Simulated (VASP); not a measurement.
**LiHF2 (strained database structure): a PBE single-point calculation in VASP**

INCAR

```
ISIF = 2
SIGMA = 0.02
ENCUT = 520
ISMEAR = -1
LWAVE = .FALSE.
LELF = .TRUE.
LREAL = .FALSE.
LASPH = .TRUE.
GGA = PE
PREC = Accurate
NSW = 0
NELM = 120
IBRION = -1
NBANDS = 17
EDIFF = 1E-7
LCHARG = .TRUE.
```

KPOINTS

```
KPOINTS created by Atomic Simulation Environment
0
Gamma
10 10 6
0 0 0
```

KPOINTS_OPT

```
special points
9
Reciprocal
0.0000000000 0.0000000000 0.0000000000 1
0.3459425524 -0.3459425524 0.0000000000 1
0.6540574476 0.3459425524 -1.0000000000 1
0.5000000000 0.5000000000 -1.0000000000 1
0.5000000000 0.5000000000 -0.5000000000 1
0.6918294223 0.3081705777 -0.5000000000 1
0.3081705777 -0.3081705777 0.5000000000 1
0.0000000000 0.0000000000 0.5000000000 1
0.5000000000 0.0000000000 0.0000000000 1
```

POSCAR

```
Li H  F
 1.0000000000000000
     2.5291183803999999   -1.5013741091999999   -0.2569579513000000
     2.5291183803999999    1.5013741091999999   -0.2569579513000000
    -2.9271925867999999    0.0000000000000000    4.6845733073000000
 Li  H   F
   1   1   2
Cartesian
  0.0000000000000000 -0.0000000000000000  0.0000000000000000
 -1.4635962934000002  0.0000000000000000  2.3422866536500004
 -1.3465208677331229 -0.0000000000000000  3.4715312151635982
  3.4775650417331221 -0.0000000000000001  0.6991261895364026
```

VASP ran with the recommended PBE PAW datasets (18 valence electrons in the cell).

Command

```
mpirun -np 1 vasp_std
```

From OUTCAR

```
k-points           NKPTS =    172   k-points in BZ     NKDIM =    172   number of bands    NBANDS=     17

   NELECT =      18.0000    total number of electrons

   dimension x,y,z NGX =    24 NGY =   24 NGZ =   42
   dimension x,y,z NGXF=    48 NGYF=   48 NGZF=   84

  energy-cutoff  :      520.00
  volume of cell :       33.32
      direct lattice vectors                 reciprocal lattice vectors
     2.529118380 -1.501374109 -0.256957951     0.211099067 -0.333028255  0.131906918
     2.529118380  1.501374109 -0.256957951     0.211099067  0.333028255  0.131906918
    -2.927192587  0.000000000  4.684573307     0.023158388  0.000000000  0.227937315

 k-points in reciprocal lattice and weights: KPOINTS created by Atomic Simulation Env
   0.00000000  0.00000000  0.00000000       0.002
   0.10000000 -0.00000000 -0.00000000       0.007
   0.20000000 -0.00000000 -0.00000000       0.007
   0.30000000  0.00000000 -0.00000000       0.007
   0.40000000  0.00000000 -0.00000000       0.007
   0.50000000  0.00000000 -0.00000000       0.003
   0.10000000  0.10000000 -0.00000000       0.003
   0.20000000  0.10000000  0.00000000       0.007
   ...

 E-fermi :  -2.1585

 k-point     1 :       0.0000    0.0000    0.0000
  band No.  band energies     occupation
      1     -43.3077      2.00000
      2     -23.8390      2.00000
      3     -22.3600      2.00000
      4      -8.4595      2.00000
      5      -3.1939      2.00000
      6      -3.1506      2.00000
      7      -2.9955      2.00000
      8      -2.9846      2.00000
      9      -2.9379      2.00000
     10       5.5834      0.00000
     11      10.3396      0.00000
     12      14.4034      0.00000
     13      15.7741      0.00000
     14      17.1787      0.00000
     15      17.5417      0.00000
     16      20.8274      0.00000
     17      21.3799      0.00000

 k-point     2 :       0.1000   -0.0000   -0.0000
  band No.  band energies     occupation
      1     -43.3052      2.00000
      2     -23.8046      2.00000
      3     -22.3582      2.00000
      4      -8.3851      2.00000
      5      -3.3678      2.00000
      6      -3.2711      2.00000
      7      -3.2297      2.00000
      8      -2.9869      2.00000
      9      -2.9009      2.00000
     10       5.9256      0.00000
     11      10.5941      0.00000
     12      14.3350      0.00000
     13      15.6388      0.00000
     14      17.0984      0.00000
     15      17.4409      0.00000
     16      18.8693      0.00000
     17      21.5047      0.00000

 k-point     3 :       0.2000   -0.0000   -0.0000
  band No.  band energies     occupation
      1     -43.2987      2.00000
      2     -23.7092      2.00000
      3     -22.3587      2.00000
      4      -8.1753      2.00000
      5      -3.8839      2.00000
      6      -3.6364      2.00000
      7      -3.4736      2.00000
      8      -3.1397      2.00000
      9      -2.8646      2.00000
     10       6.8637      0.00000
     11      11.1325      0.00000
     12      14.1800      0.00000
     13      15.4506      0.00000
     14      16.3901      0.00000
     15      16.9083      0.00000
     16      17.2761      0.00000
     17      21.6265      0.00000

 k-point     4 :       0.3000    0.0000   -0.0000
  band No.  band energies     occupation
      1     -43.2907      2.00000
      2     -23.5774      2.00000
      3     -22.3725      2.00000
      4      -7.8783      2.00000
      5      -4.5421      2.00000
      6      -3.9923      2.00000
      7      -3.6814      2.00000
      8      -3.3873      2.00000
      9      -2.8575      2.00000
     10       8.1974      0.00000
     11      11.4413      0.00000
     12      14.0783      0.00000
     13      14.6162      0.00000
     14      15.3745      0.00000
     15      16.3934      0.00000
     16      17.1391      0.00000
     17      21.2213      0.00000

 k-point     5 :       0.4000    0.0000   -0.0000
  band No.  band energies     occupation
      1     -43.2842      2.00000
      2     -23.4560      2.00000
      3     -22.3981      2.00000
      4      -7.5954      2.00000
      5      -5.0695      2.00000
      6      -4.2004      2.00000
      7      -3.8336      2.00000
      8      -3.6470      2.00000
      9      -2.8636      2.00000
     10       9.7153      0.00000
     11      11.4033      0.00000
     12      12.9000      0.00000
     13      13.9432      0.00000
     14      15.5652      0.00000
     15      16.2929      0.00000
     16      17.0118      0.00000
     17      20.8962      0.00000

 k-point     6 :       0.5000    0.0000   -0.0000
  band No.  band energies     occupation
      1     -43.2817      2.00000
      2     -23.4046      2.00000
      3     -22.4123      2.00000
      4      -7.4724      2.00000
      5      -5.2732      2.00000
      6      -4.2526      2.00000
      7      -3.8906      2.00000
      8      -3.7708      2.00000
      9      -2.8676      2.00000
     10      10.9721      0.00000
     11      11.5015      0.00000
     12      11.5202      0.00000
     13      13.7145      0.00000
     14      15.7301      0.00000
     15      16.3479      0.00000
     16      16.9542      0.00000
     17      20.7960      0.00000

 k-point     7 :       0.1000    0.1000   -0.0000
  band No.  band energies     occupation
      1     -43.3050      2.00000
      2     -23.7790      2.00000
      3     -22.3916      2.00000
      4      -8.2810      2.00000
      5      -3.5195      2.00000
      6      -3.2091      2.00000
      7      -3.1838      2.00000
      8      -3.0484      2.00000
      9      -2.9633      2.00000
     10       6.0429      0.00000
     11      10.4444      0.00000
     12      14.3810      0.00000
     13      15.8043      0.00000
     14      17.0990      0.00000
     15      17.3119      0.00000
     16      19.5945      0.00000
     17      20.8442      0.00000

 k-point     8 :       0.2000    0.1000    0.0000
  band No.  band energies     occupation
      1     -43.3003      2.00000
      2     -23.6939      2.00000
      3     -22.4150      2.00000
      4      -8.0602      2.00000
      5      -3.9344      2.00000
      6      -3.4266      2.00000
      7      -3.3172      2.00000
      8      -3.3076      2.00000
      9      -2.9141      2.00000
     10       6.7542      0.00000
     11      10.7265      0.00000
     12      14.2847      0.00000
     13      15.5895      0.00000
     14      16.9096      0.00000
     15      17.0048      0.00000
     16      18.1267      0.00000
     17      21.5102      0.00000

 k-point     9 :       0.3000    0.1000   -0.0000
  band No.  band energies     occupation
      1     -43.2930      2.00000
      2     -23.5713      2.00000
      3     -22.4305      2.00000
      4      -7.7774      2.00000
      5      -4.4743      2.00000
      6      -3.7159      2.00000
      7      -3.6739      2.00000
      8      -3.5148      2.00000
      9      -2.8884      2.00000
     10       7.9217      0.00000
     11      11.1032      0.00000
     12      14.0420      0.00000
     13      15.0669      0.00000
     14      15.9846      0.00000
     15      16.6642      0.00000
     16      17.4795      0.00000
     17      21.2234      0.00000

 k-point    10 :       0.4000    0.1000   -0.0000
  band No.  band energies     occupation
      1     -43.2859      2.00000
      2     -23.4563      2.00000
      3     -22.4328      2.00000
      4      -7.5417      2.00000
      5      -4.9494      2.00000
      6      -4.0471      2.00000
      7      -3.8972      2.00000
      8      -3.6725      2.00000
      9      -2.9128      2.00000
     10       9.3014      0.00000
     11      11.3729      0.00000
     12      13.3195      0.00000
     13      14.0418      0.00000
     14      15.7375      0.00000
     15      16.5312      0.00000
     16      17.2223      0.00000
     17      20.4797      0.00000

 k-point    11 :       0.5000    0.1000   -0.0000
  band No.  band energies     occupation
      1     -43.2816      2.00000
      2     -23.4068      2.00000
      3     -22.4061      2.00000
      4      -7.4910      2.00000
      5      -5.1545      2.00000
      6      -4.3045      2.00000
      7      -3.9850      2.00000
      8      -3.6738      2.00000
      9      -2.9567      2.00000
     10      10.5443      0.00000
     11      11.5237      0.00000
     12      12.2033      0.00000
     13      13.5548      0.00000
     14      15.6577      0.00000
     15      16.5010      0.00000
     16      17.0569      0.00000
     17      20.3247      0.00000

 ...

  Total        0.6249553      0.3664882      1.1180076      0.0000000      0.0000000      0.0491147
  in kB       30.0529361     17.6237362     53.7628994      0.0000000      0.0000000      2.3618340
  external PRESSURE =      33.8131906 kB  Pullay stress =       0.0000000 kB

 POSITION                                       TOTAL-FORCE (eV/Angst)
 -----------------------------------------------------------------------------------
      0.00000      0.00000      0.00000         0.000000      0.000000      0.000000
     -1.46360      0.00000      2.34229         0.000000      0.000000      0.000000
     -1.34652      0.00000      3.47153         0.019565      0.000000      0.182459
      3.47757      0.00000      0.69913        -0.019565      0.000000     -0.182459
 -----------------------------------------------------------------------------------
    total drift:                                0.000000      0.000000     -0.000000

  FREE ENERGIE OF THE ION-ELECTRON SYSTEM (eV)
  ---------------------------------------------------
  free  energy   TOTEN  =       -18.2023438600 eV

  energy  without entropy=      -18.2023438600  energy(sigma->0) =      -18.20234386
```

```json
{
 "gap between bands v and c": "8.32 eV",
 "least direct gap": "8.52 eV",
 "pressure": "3.4 GPa",
 "largest force": "0.18 eV/Å"
}
```

Band v is the last that the valence electrons fill when counted band by band, and c is the next.

The run took about 58 s on one core of a shared host (Intel Xeon Platinum 8488C) and held 0.27 GiB at most.
